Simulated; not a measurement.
# Sr2CoSeO2 under changes of volume

One of the cells (18.520 Å³/atom); the others are scaled copies at fixed shape and fractional positions:

```
CELL_PARAMETERS angstrom
4.01419 0.00000 0.00000
0.00000 4.01419 0.00000
0.00000 0.00000 6.89584
ATOMIC_POSITIONS crystal
Sr 0.50000 0.50000 0.26040
Sr 0.50000 0.50000 0.73960
Se 0.00000 0.00000 0.00000
Co 0.00000 0.00000 0.50000
O 0.50000 0.00000 0.50000
O 0.00000 0.50000 0.50000
```

The cell comes from a database or a generator and needn't be the stable form of this composition.

| Item | Value |
| --- | --- |
| Program | unnamed code |
| Functional | PBE |
| Potentials or basis | built-in PAW |
| Cutoff | 420 eV (not typed: the program's choice for these potentials) |
| k mesh | 7 × 7 × 4 |
| Occupations | fermi-dirac, width 0.05 eV |
| Spin | collinear spin, ferromagnetic start |
| Starting moments | [0.0, 0.0, 0.0, 2.0, 0.0, 0.0] μB |

```tsv
volume (Å³/atom)	energy over the lowest point (meV/atom)	pressure (GPa)	moment (μB per cell)	largest force (eV/Å)
17.764	0.00	0.6	2.34	0.434
18.142	0.70	-1.1	2.35	0.310
18.520	5.29	-2.7	2.35	0.195
18.898	?	?	?	?
19.275	24.36	-5.3	2.37	0.008
```

What does the run at 18.898 Å³/atom give?

Energy over the lowest point 13.29 meV/atom; pressure -4.0 GPa; moment 2.36 μB per cell; largest force 0.090 eV/Å.

Worked out: A Birch-Murnaghan fit of order 2 (a polynomial in V^(-2/3)) to the other rows has its minimum at 17.88 Å³/atom with B0 = V·E''(V) = 83 GPa at fixed shape and positions, which overstates the stiffness. It gives 13.28 meV/atom at 18.898 Å³/atom, against the run's 13.29, and -dE/dV = -4.1 GPa, against -4.0. A straight line through the other rows of the moment, of slope 0.0189 μB per Å³/atom, gives 2.36 μB, against the run's 2.36.

Energies are extrapolated to zero smearing.

Caveats: a cell with one magnetic atom can't hold antiferromagnetic order, which such compounds often take.

Run times: 5 timed runs behind this (PBE single point; inputs of 6 atoms) took 14 to 45 s of wall time each (median 18 s), on 2 threads of Arm Neoverse V2. Launch command: `dft run input.yaml --threads 2 --pin off --max-ram 5120MiB --backend cpu --events-out ev --progress --plain --runs-dir out`. The hosts were shared with other jobs. The program was a development build.
